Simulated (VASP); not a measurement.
A run of VASP 6.6.1 is set up as follows.

The input INCAR:

```
SYSTEM = AgI
PREC = Accurate
ENCUT = 520
EDIFF = 1E-7
ISMEAR = 0
SIGMA = 0.05
LREAL = .False.
LASPH = .True.
NELM = 100
ALGO = Fast
ISIF = 2
LWAVE = .False.
LCHARG = .True.
GGA = PS
LELF = .True.
LVHAR = .True.
NBANDS = 26
```

The input KPOINTS:

```
Automatic mesh
0
Gamma
  6 6 4
  0 0 0
```

The input POSCAR:

```
AgI
1.0
    4.4713877300      0.0000000000      0.0000000000
    0.0000000000      4.4713877300      0.0000000000
    0.0000000000      0.0000000000      6.6454011000
Ag I
2 2
Direct
    0.0000000000      0.0000000000      0.0000000000
    0.5000000000      0.5000000000      0.0000000000
    0.0000000000      0.5000000000      0.7208167600
    0.5000000000      0.0000000000      0.2791832400
```

Potentials or basis: VASP PAW PBE potentials, release 64 (Ag, I).

Launch:

```console
$ cat potpaw_PBE.64/Ag/POTCAR potpaw_PBE.64/I/POTCAR > POTCAR
$ mpirun -np 1 vasp_std > vasp.out
```

**Question.** What does it give for the pressure?

**Answer.** -2.0 GPa.

**Question.** Predict the largest force.

**Answer.** 0.366 eV/Å.

**Question.** What does it give for the band gap on the k mesh?

**Answer.** 1.36 eV, direct.

Forces in eV/Å, atoms in the order of the input:
```
Ag   0.000  0.000  0.000
Ag   0.000  0.000  0.000
I    0.000  0.000  0.366
I    0.000  0.000 -0.366
```

Caveat: the PAW data sets were made with another functional, which shifts forces and pressure a little; spin-orbit coupling is left out, which moves the levels of the heavy elements; this functional lacks dispersion, which binds the layers, so the pressure and a relaxed spacing across them are unreliable. PBEsol gaps usually lie below the measured ones, often by a third to a half.

Cost: the PBEsol single point behind this (4 atoms in its input) took 80 s of wall time on one MPI rank of Intel Xeon Platinum 8375C (Ice Lake). The host was shared, so the time is rough.
